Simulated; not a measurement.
**Sn2Ir: the effect of functional**

Crystal: Sn2Ir.

```xyz
3
Lattice="0.0000 3.1690 3.1690 3.1690 0.0000 3.1690 3.1690 3.1690 0.0000" Properties=species:S:1:pos:R:3 pbc="T T T"
Ir    0.0000    0.0000    0.0000
Sn    4.7535    4.7535    4.7535
Sn    1.5845    1.5845    1.5845
```

Alike in all runs:

```yaml
Program: an electronic-structure code
Task: band structure
Potentials_or_basis: all-electron LAPW, scalar-relativistic
Basis_error_allowed: 0.002 eV/atom
k_mesh: 7 × 7 × 7
Occupations: fermi-dirac, width 0.05 eV
Spin: no spin polarisation
```

```tsv
functional	cutoff	pressure (GPa)
PBEsol	252 eV (chosen from the basis error)	0.2
LDA	253 eV (chosen from the basis error)	?
r2SCAN	252 eV (chosen from the basis error)	1.6
```

What does the run with functional LDA give?

Pressure -2.4 GPa.

Timing: 3 timed runs behind this (inputs of 3 atoms) needed 16 to 19 s of wall time each, on 2 threads of Arm Neoverse V1. The hosts were shared with other jobs. The program was a development build.
